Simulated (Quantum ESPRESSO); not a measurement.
# Li3Sb (Fm-3m) in Quantum ESPRESSO: further runs

The runs below take Li3Sb through single point, equation of state, with PBEsol.

All numbers are computed with Quantum ESPRESSO 7.5; they aren't measurements. Logs are shortened: lines on timing, memory, paths and dates and some standing lists are left out, and cuts for length are marked.

### Step 1. The structure

The structure is cubic, space group Fm-3m (No. 225). Conventional cell: a = 6.545 Å, b = 6.545 Å, c = 6.545 Å, α = 90.00°, β = 90.00°, γ = 90.00°. Sb (site symmetry m-3m) has 8 Li at 2.83 Å as nearest neighbours. Around Li (site symmetry -43m) lie 4 Sb at 2.83 Å and 4 Li at 2.83 Å. Li (site symmetry m-3m) has 8 Li at 2.83 Å as nearest neighbours.

The cell comes from a database or a generator and needn't be the stable form of this composition.

### Step 2. Single point, PBEsol, 16.47 Å³/atom

pw.in

```
&CONTROL
  calculation = 'scf'
  prefix = 'pwscf'
  outdir = './tmp'
  pseudo_dir = './pseudo'
  tstress = .true.
  disk_io = 'nowf'
/
&SYSTEM
  ibrav = 0
  nat = 4
  ntyp = 2
  ecutwfc = 45
  ecutrho = 360
  nbnd = 19
  occupations = 'smearing'
  smearing = 'fd'
  degauss = 0.00367493
/
&ELECTRONS
  conv_thr = 8d-10
  electron_maxstep = 120
  mixing_beta = 0.5
/
ATOMIC_SPECIES
Sb   121.7600 sb_pbesol_v1.4.uspp.F.UPF
Li     6.9400 li_pbesol_v1.4.uspp.F.UPF
CELL_PARAMETERS angstrom
   0.0000000000    3.2056576657    3.2056576657
   3.2056576657    0.0000000000    3.2056576657
   3.2056576657    3.2056576657    0.0000000000
ATOMIC_POSITIONS crystal
Sb     0.0000000000    0.0000000000    0.0000000000
Li     0.2500000000    0.2500000000    0.2500000000
Li     0.7500000000    0.7500000000    0.7500000000
Li     0.5000000000    0.5000000000    0.5000000000
K_POINTS automatic
7 7 7 0 0 0
```

Potentials or basis: GBRV 1.5 PBEsol.

On the command line:

```bash
$ OMP_NUM_THREADS=1 mpirun -n 2 pw.x -nk 2 -in pw.in > pw.out
```

pw.out:

```text
This program is part of the open-source Quantum ESPRESSO suite
     for quantum simulation of materials; please cite
[... 13 lines left out ...]
     --------------------
     sticks:   dense  smooth     PW     G-vecs:    dense   smooth      PW
     Sum        1813     913    271                51253    18149    2975

     Using Slab Decomposition

     bravais-lattice index     =            0
     lattice parameter (alat)  =       8.5670  a.u.
     unit-cell volume          =     444.6088 (a.u.)^3
     number of atoms/cell      =            4
     number of atomic types    =            2
     number of electrons       =        24.00
     number of Kohn-Sham states=           19
     kinetic-energy cutoff     =      45.0000  Ry
     charge density cutoff     =     360.0000  Ry
     scf convergence threshold =      8.0E-10
     mixing beta               =       0.5000
     number of iterations used =            8  plain     mixing
     Exchange-correlation= SLA  PW   PSX  PSC
                           (   1   4  10   8   0   0   0)

     celldm(1)=   8.567044  celldm(2)=   0.000000  celldm(3)=   0.000000
     celldm(4)=   0.000000  celldm(5)=   0.000000  celldm(6)=   0.000000

     crystal axes: (cart. coord. in units of alat)
               a(1) = (   0.000000   0.707107   0.707107 )
               a(2) = (   0.707107   0.000000   0.707107 )
               a(3) = (   0.707107   0.707107   0.000000 )

     reciprocal axes: (cart. coord. in units 2 pi/alat)
               b(1) = ( -0.707107  0.707107  0.707107 )
               b(2) = (  0.707107 -0.707107  0.707107 )
               b(3) = (  0.707107  0.707107 -0.707107 )

     PseudoPot. # 1 for Sb read from file:
     sb_pbesol_v1.4.uspp.F.UPF
     Pseudo is Ultrasoft + core correction, Zval = 15.0
     Generated by new atomic code, or converted to UPF format
     Using radial grid of  891 points,  6 beta functions with:
                l(1) =   0
                l(2) =   0
                l(3) =   1
                l(4) =   1
                l(5) =   2
                l(6) =   2
     Q(r) pseudized with  8 coefficients,  rinner =    1.350   1.350   1.350
                                                       1.350   1.350

     PseudoPot. # 2 for Li read from file:
     li_pbesol_v1.4.uspp.F.UPF
     Pseudo is Ultrasoft, Zval =  3.0
     Generated by new atomic code, or converted to UPF format
     Using radial grid of  751 points,  5 beta functions with:
                l(1) =   0
                l(2) =   0
                l(3) =   0
                l(4) =   1
                l(5) =   1
     Q(r) pseudized with 10 coefficients,  rinner =    1.150   1.150   1.150

     atomic species   valence    mass     pseudopotential
     Sb               15.00   121.76000     Sb( 1.00)
     Li                3.00     6.94000     Li( 1.00)

     48 Sym. Ops., with inversion, found

   Cartesian axes

     site n.     atom                  positions (alat units)
         1        Sb     tau(   1) = (   0.0000000   0.0000000   0.0000000  )
         2        Li     tau(   2) = (   0.3535534   0.3535534   0.3535534  )
         3        Li     tau(   3) = (   1.0606602   1.0606602   1.0606602  )
         4        Li     tau(   4) = (   0.7071068   0.7071068   0.7071068  )

     number of k points=    20  Fermi-Dirac smearing, width (Ry)=  0.0037
                       cart. coord. in units 2pi/alat
        k(    1) = (   0.0000000   0.0000000   0.0000000), wk =   0.0058309
        k(    2) = (   0.1010153   0.1010153  -0.1010153), wk =   0.0466472
        k(    3) = (   0.2020305   0.2020305  -0.2020305), wk =   0.0466472
        k(    4) = (   0.3030458   0.3030458  -0.3030458), wk =   0.0466472
        k(    5) = (   0.2020305  -0.0000000   0.0000000), wk =   0.0349854
        k(    6) = (   0.3030458   0.1010153  -0.1010153), wk =   0.1399417
[... 12 lines left out ...]
        k(   19) = (  -0.1010153  -0.5050763   0.7071068), wk =   0.1399417
        k(   20) = (  -0.0000000  -0.4040610   0.6060915), wk =   0.1399417

     Dense  grid:    51253 G-vectors     FFT dimensions: (  54,  54,  54)

     Smooth grid:    18149 G-vectors     FFT dimensions: (  40,  40,  40)

     Check: negative core charge=   -0.000003

     Initial potential from superposition of free atoms

     starting charge      21.6476, renormalised to      24.0000
     Starting wfcs are   24 randomized atomic wfcs

     Self-consistent Calculation

     iteration #  1     ecut=    45.00 Ry     beta= 0.50
     Davidson diagonalization with overlap
     ethr =  1.00E-02,  avg # of iterations =  3.2

     total energy              =    -226.94197726 Ry
     estimated scf accuracy    <       3.58548157 Ry
[... 50 lines left out ...]
     iteration #  9     ecut=    45.00 Ry     beta= 0.50
     Davidson diagonalization with overlap
     ethr =  7.23E-11,  avg # of iterations =  3.5

     End of self-consistent calculation

          k = 0.0000 0.0000 0.0000 (  2229 PWs)   bands (ev):

   -40.1498 -39.3072 -39.2951 -21.8399 -21.8399 -21.8399 -21.8265 -21.8265
    -3.5043   6.0472   6.0472   6.0472   8.7174   9.0218   9.0218   9.0218
    11.1613  11.1613  11.1613

          k = 0.1010 0.1010-0.1010 (  2247 PWs)   bands (ev):
[... 13 lines left out ...]
   -40.1491 -39.3027 -39.3000 -21.8384 -21.8384 -21.8379 -21.8264 -21.8264
    -2.8142   2.1565   5.3675   5.3675   8.3174   8.3174   8.5848  12.1320
    13.3655  13.3655  15.1960

          k = 0.2020-0.0000 0.0000 (  2253 PWs)   bands (ev):

   -40.1496 -39.3065 -39.2959 -21.8399 -21.8393 -21.8393 -21.8268 -21.8263
    -3.3539   5.1637   5.3109   5.3109   9.0535   9.2368   9.9840   9.9943
     9.9943  11.7986  11.7986

          k = 0.3030 0.1010-0.1010 (  2260 PWs)   bands (ev):
[... 25 lines left out ...]
   -40.1495 -39.3058 -39.2967 -21.8392 -21.8392 -21.8389 -21.8267 -21.8263
    -3.2184   4.0170   4.7775   5.9580   8.8036   9.4207   9.5814  10.2580
    10.3362  12.2731  12.4837

          k = 0.4041-0.0000 0.0000 (  2273 PWs)   bands (ev):

   -40.1492 -39.3050 -39.2977 -21.8397 -21.8378 -21.8378 -21.8273 -21.8256
    -2.9559   3.7365   4.3344   4.3344   7.6457   9.1214  11.4103  11.4103
    12.1512  13.9514  13.9514

          k = 0.5051 0.1010-0.1010 (  2277 PWs)   bands (ev):
[... 7 lines left out ...]
   -40.1489 -39.3021 -39.3007 -21.8386 -21.8372 -21.8370 -21.8270 -21.8258
    -2.5509   2.5237   3.3656   4.3054   7.7834  10.6957  10.9319  11.5239
    13.1075  13.6591  14.7468

          k = 0.0000-0.4041 0.4041 (  2279 PWs)   bands (ev):

   -40.1490 -39.3025 -39.3003 -21.8382 -21.8377 -21.8375 -21.8265 -21.8263
    -2.6623   2.6847   3.3405   4.8378   8.1395  10.0348  11.0906  11.2523
    12.3171  13.1674  14.1578

          k = 0.6061-0.0000 0.0000 (  2265 PWs)   bands (ev):

   -40.1489 -39.3037 -39.2991 -21.8395 -21.8365 -21.8365 -21.8276 -21.8250
    -2.5409   2.6729   3.7904   3.7904   6.8844   9.1728  12.9040  12.9040
    14.6672  15.5511  15.5511

          k =-0.0000-0.6061 0.6061 (  2272 PWs)   bands (ev):

   -40.1489 -39.3031 -39.2997 -21.8392 -21.8365 -21.8365 -21.8274 -21.8253
    -2.4694   2.6042   3.3449   3.8542   7.1938   9.6046  12.5195  12.8875
    13.9214  14.4588  15.3719

          k = 0.4041 0.2020 0.0000 (  2272 PWs)   bands (ev):

   -40.1492 -39.3042 -39.2985 -21.8390 -21.8379 -21.8377 -21.8270 -21.8258
    -2.8686   3.1249   3.9656   4.8559   8.3836   9.5323   9.8507  11.6333
    11.6931  13.8637  15.0692

          k =-0.2020-0.4041 0.6061 (  2257 PWs)   bands (ev):
[... 13 lines left out ...]
   -40.1489 -39.3017 -39.3011 -21.8382 -21.8375 -21.8365 -21.8270 -21.8258
    -2.4877   2.8863   2.9494   3.8067   8.4676  10.0184  11.1458  11.7508
    13.2586  13.8721  15.2915

     the Fermi energy is     6.4627 ev

!    total energy              =    -227.90322947 Ry
     estimated scf accuracy    <          2.3E-10 Ry
     smearing contrib. (-TS)   =      -0.00000055 Ry
     internal energy E=F+TS    =    -227.90322891 Ry

     The total energy is F=E-TS. E is the sum of the following terms:
     one-electron contribution =    -119.53475909 Ry
     hartree contribution      =      64.68164713 Ry
     xc contribution           =     -53.67584134 Ry
     ewald contribution        =    -119.37427561 Ry

     convergence has been achieved in   9 iterations

     Computing stress (Cartesian axis) and pressure

          total   stress  (Ry/bohr**3)                   (kbar)     P=       11.82
   0.00008032  -0.00000000  -0.00000000           11.82       -0.00       -0.00
  -0.00000000   0.00008032  -0.00000000           -0.00       11.82       -0.00
  -0.00000000  -0.00000000   0.00008032           -0.00       -0.00       11.82

=------------------------------------------------------------------------------=
   JOB DONE.
=------------------------------------------------------------------------------=
```

Run time: 7.8 s. Hardware: 2 MPI ranks of Intel Xeon 6975P-C (Granite Rapids), shared host; peak memory 0.34 GiB.

Results:

- Free energy: -3100.7814 eV
- Pressure: 1.2 GPa
- Band gap on the k mesh: 0.84 eV, indirect (least direct gap 2.67 eV)

Caveat: spin-orbit coupling is left out, which moves the levels of the heavy elements; an odd mesh through Γ misses points on the zone boundary, where band edges often lie.

### Step 3. Single point, PBEsol, 16.82 Å³/atom

pw.in: that of step 2 with these lines changed.

```diff
@@ -28,5 +28,5 @@
 CELL_PARAMETERS angstrom
-   0.0000000000    3.2056576657    3.2056576657
-   3.2056576657    0.0000000000    3.2056576657
-   3.2056576657    3.2056576657    0.0000000000
+   0.0000000000    3.2282334635    3.2282334635
+   3.2282334635    0.0000000000    3.2282334635
+   3.2282334635    3.2282334635    0.0000000000
 ATOMIC_POSITIONS crystal
```

Potentials or basis: GBRV 1.5 PBEsol.

On the command line:

```bash
$ OMP_NUM_THREADS=1 mpirun -n 2 pw.x -nk 2 -in pw.in > pw.out
```

It took 8 s on 2 MPI ranks of Intel Xeon 6975P-C (Granite Rapids), shared host; peak memory 0.34 GiB.

It converged, with:

- Free energy: -3100.7893 eV
- Pressure: 0.4 GPa
- Band gap on the k mesh: 0.83 eV, indirect (least direct gap 2.53 eV)

Caveat: spin-orbit coupling is left out, which moves the levels of the heavy elements; an odd mesh through Γ misses points on the zone boundary, where band edges often lie.

### Step 4. Single point, PBEsol, 17.17 Å³/atom

pw.in: that of step 3 with these lines changed.

```diff
@@ -28,5 +28,5 @@
 CELL_PARAMETERS angstrom
-   0.0000000000    3.2282334635    3.2282334635
-   3.2282334635    0.0000000000    3.2282334635
-   3.2282334635    3.2282334635    0.0000000000
+   0.0000000000    3.2504978461    3.2504978461
+   3.2504978461    0.0000000000    3.2504978461
+   3.2504978461    3.2504978461    0.0000000000
 ATOMIC_POSITIONS crystal
```

On the command line:

```bash
$ OMP_NUM_THREADS=1 mpirun -n 2 pw.x -nk 2 -in pw.in > pw.out
```

It took 8.5 s on 2 MPI ranks of Intel Xeon 6975P-C (Granite Rapids), shared host; peak memory 0.34 GiB.

Results (log left out):

```
Free energy            : -3100.7906 eV
Pressure               : -0.3 GPa
Band gap on the k mesh : 0.82 eV, indirect (least direct gap 2.40 eV)
```

Caveat: spin-orbit coupling is left out, which moves the levels of the heavy elements; an odd mesh through Γ misses points on the zone boundary, where band edges often lie.

### Step 5. Single point, PBEsol, 17.52 Å³/atom

pw.in: that of step 4 with these lines changed.

```diff
@@ -28,5 +28,5 @@
 CELL_PARAMETERS angstrom
-   0.0000000000    3.2504978461    3.2504978461
-   3.2504978461    0.0000000000    3.2504978461
-   3.2504978461    3.2504978461    0.0000000000
+   0.0000000000    3.2724613356    3.2724613356
+   3.2724613356    0.0000000000    3.2724613356
+   3.2724613356    3.2724613356    0.0000000000
 ATOMIC_POSITIONS crystal
```

On the command line:

```bash
$ OMP_NUM_THREADS=1 mpirun -n 2 pw.x -nk 2 -in pw.in > pw.out
```

Wall time 8 s (2 MPI ranks of Intel Xeon 6975P-C (Granite Rapids), shared host); peak memory 0.34 GiB.

The run converged. Its results:

```
Free energy            : -3100.7860 eV
Pressure               : -0.9 GPa
Band gap on the k mesh : 0.81 eV, indirect (least direct gap 2.27 eV)
```

Caveat: spin-orbit coupling is left out, which moves the levels of the heavy elements; an odd mesh through Γ misses points on the zone boundary, where band edges often lie.

### Step 6. Single point, PBEsol, 17.87 Å³/atom

pw.in: that of step 5 with these lines changed.

```diff
@@ -28,5 +28,5 @@
 CELL_PARAMETERS angstrom
-   0.0000000000    3.2724613356    3.2724613356
-   3.2724613356    0.0000000000    3.2724613356
-   3.2724613356    3.2724613356    0.0000000000
+   0.0000000000    3.2941338966    3.2941338966
+   3.2941338966    0.0000000000    3.2941338966
+   3.2941338966    3.2941338966    0.0000000000
 ATOMIC_POSITIONS crystal
```

Potentials or basis: GBRV 1.5 PBEsol.

On the command line:

```bash
$ OMP_NUM_THREADS=1 mpirun -n 2 pw.x -nk 2 -in pw.in > pw.out
```

It took 8.7 s on 2 MPI ranks of Intel Xeon 6975P-C (Granite Rapids), shared host; peak memory 0.36 GiB.

Results (log left out):

| Item | Value |
| --- | --- |
| Free energy | -3100.7761 eV |
| Pressure | -1.5 GPa |
| Band gap on the k mesh | 0.80 eV, indirect (least direct gap 2.15 eV) |

Caveat: spin-orbit coupling is left out, which moves the levels of the heavy elements; an odd mesh through Γ misses points on the zone boundary, where band edges often lie.

### Step 7. Single point, PBEsol, 18.22 Å³/atom

pw.in: that of step 6 with these lines changed.

```diff
@@ -28,5 +28,5 @@
 CELL_PARAMETERS angstrom
-   0.0000000000    3.2941338966    3.2941338966
-   3.2941338966    0.0000000000    3.2941338966
-   3.2941338966    3.2941338966    0.0000000000
+   0.0000000000    3.3155249758    3.3155249758
+   3.3155249758    0.0000000000    3.3155249758
+   3.3155249758    3.3155249758    0.0000000000
 ATOMIC_POSITIONS crystal
```

On the command line:

```bash
$ OMP_NUM_THREADS=1 mpirun -n 2 pw.x -nk 2 -in pw.in > pw.out
```

Wall time 8.7 s (2 MPI ranks of Intel Xeon 6975P-C (Granite Rapids), shared host); peak memory 0.36 GiB.

The run converged. Its results:

- Free energy: -3100.7613 eV
- Pressure: -2.1 GPa
- Band gap on the k mesh: 0.79 eV, indirect (least direct gap 2.04 eV)

Caveat: spin-orbit coupling is left out, which moves the levels of the heavy elements; an odd mesh through Γ misses points on the zone boundary, where band edges often lie.

### Step 8. Single point, PBEsol, 18.57 Å³/atom

pw.in: that of step 7 with these lines changed.

```diff
@@ -28,5 +28,5 @@
 CELL_PARAMETERS angstrom
-   0.0000000000    3.3155249758    3.3155249758
-   3.3155249758    0.0000000000    3.3155249758
-   3.3155249758    3.3155249758    0.0000000000
+   0.0000000000    3.3366435387    3.3366435387
+   3.3366435387    0.0000000000    3.3366435387
+   3.3366435387    3.3366435387    0.0000000000
 ATOMIC_POSITIONS crystal
```

On the command line:

```bash
$ OMP_NUM_THREADS=1 mpirun -n 2 pw.x -nk 2 -in pw.in > pw.out
```

It took 8.9 s on 2 MPI ranks of Intel Xeon 6975P-C (Granite Rapids), shared host; peak memory 0.36 GiB.

Results (log left out):

- Free energy: -3100.7421 eV
- Pressure: -2.5 GPa
- Band gap on the k mesh: 0.78 eV, indirect (least direct gap 1.93 eV)

Caveat: spin-orbit coupling is left out, which moves the levels of the heavy elements; an odd mesh through Γ misses points on the zone boundary, where band edges often lie.

### Step 9. Equation of state, PBEsol

Potentials or basis: GBRV 1.5 PBEsol.

No new run: the results of the series are fitted here.

Results:

| Quantity | Value |
| --- | --- |
| Equilibrium volume | 17.07 Å³/atom |
| Bulk modulus | 34 GPa |
| Pressure derivative of the bulk modulus | 3.9 |

Energy against volume, from the lowest point:
```tsv
volume (Å³/atom)	energy (meV/atom)
16.471	2.30
16.822	0.33
17.172	0.00
17.522	1.15
17.873	3.64
18.223	7.33
18.574	12.13
```

Spin-orbit coupling is left out, which matters for the levels of Sb.

### Step 10. The reference run

An earlier run on the cell as given: functional PBE; potentials or basis SSSP 1.3 efficiency PBE; cutoff 748 eV; density cutoff 5987 eV; k mesh 7 × 7 × 7; occupations fermi-dirac, width 0.05 eV; no spin polarisation.

- Pressure: 0.1 GPa
- Band gap on the k mesh: 0.81 eV, indirect (least direct gap 2.30 eV)
